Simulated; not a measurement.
# Strain response of NaHg₂

Theory: DFT r2SCAN, scalar-relativistic, plane waves, PAW. (500 eV cutoff, 12×12×16 k-mesh, Gaussian smearing of 0.10 eV, no spin polarisation)

Starting point, cell and atoms relaxed:

```xyz
3
Lattice="5.0920 0.0000 0.0000 -2.5460 4.4098 0.0000 0.0000 0.0000 3.2380" Properties=species:S:1:pos:R:3 pbc="T T T"
Na    0.0000    0.0000    0.0000
Hg    0.0000    2.9399    1.6190
Hg    2.5460    1.4699    1.6190
```

Deformation: biaxial strain in the a-b plane, with the length and tilt of c and the atoms relaxed, all within the symmetry that the strain leaves. Energies are extrapolated to zero smearing. On this cell's mesh the reference holds a stress of up to 0.16 GPa.

Spin–orbit coupling is left out, which can shift energies with elements as heavy as these.

(1) Give the structure at -1.5 %.

## Answers

(1)
```xyz
3
Lattice="5.0156 0.0000 0.0000 -2.5078 4.3436 0.0000 0.0000 0.0000 3.2942" Properties=species:S:1:pos:R:3 pbc="T T T"
Na    0.0000    0.0000    0.0000
Hg    0.0000    2.8958    1.6471
Hg    2.5078    1.4479    1.6471
```
Space group P6/mmm (191), 1.9 meV/atom over the relaxed crystal.

Cost: 7 runs of about 20 core-minutes in all, on Arm Neoverse V1 (shared hosts).